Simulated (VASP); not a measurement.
Crystal: Ca3PbO.

```
CELL_PARAMETERS angstrom
4.84700 0.00000 0.00000
0.00000 4.84700 0.00000
0.00000 0.00000 4.84700
ATOMIC_POSITIONS crystal
Pb 0.00000 0.00000 0.00000
Ca 0.50000 0.50000 0.00000
Ca 0.50000 0.00000 0.50000
Ca 0.00000 0.50000 0.50000
O 0.50000 0.50000 0.50000
```

| Item | Value |
| --- | --- |
| Program | VASP 6.6.1 |
| Task | relaxation of cell and atoms |
| Functional | vdW-DF |
| Potentials or basis | VASP PAW PBE potentials, release 64 (Pb_d, Ca_sv, O) |
| Cutoff | 600 eV |
| k mesh | 6 × 6 × 6 |
| Occupations | fermi-dirac, width 0.05 eV |
| Spin | no spin polarisation |

At the start: pressure 2.4 GPa; volume 22.77 Å³/atom.

Question: Where does the relaxation end?

Answer: Over 3 steps the energy falls by 7.2 meV/atom and the volume is 23.78 Å³/atom (+4.4 %); space group Pm-3m (No. 221, to 0.05 Å).

The path:
```csv
step,energy change (eV),largest force (eV/Å),pressure (GPa),volume (Å³)
1,0.0000,0.0000,2.37,113.87
2,-0.0353,0.0000,-0.26,119.53
3,-0.0359,0.0000,0.00,118.89
```

Final structure:
```
Pb Ca O
1.0
     4.91718    0.00000    0.00000
     0.00000    4.91718    0.00000
     0.00000    0.00000    4.91718
Pb Ca O
1 3 1
Direct
  0.00000 0.00000 0.00000
  0.50000 0.50000 0.00000
  0.50000 0.00000 0.50000
  0.00000 0.50000 0.50000
  0.50000 0.50000 0.50000
```

Caveat: the PAW data sets were made with another functional, which shifts forces and pressure a little.

Timing: the vdW-DF cell relaxation behind this (5 atoms in its input) took 3.3 min of wall time on one MPI rank of Intel Xeon 6975P-C (Granite Rapids). The command was `mpirun -np 1 vasp_std > vasp.out`. The host was shared, so the time is rough.
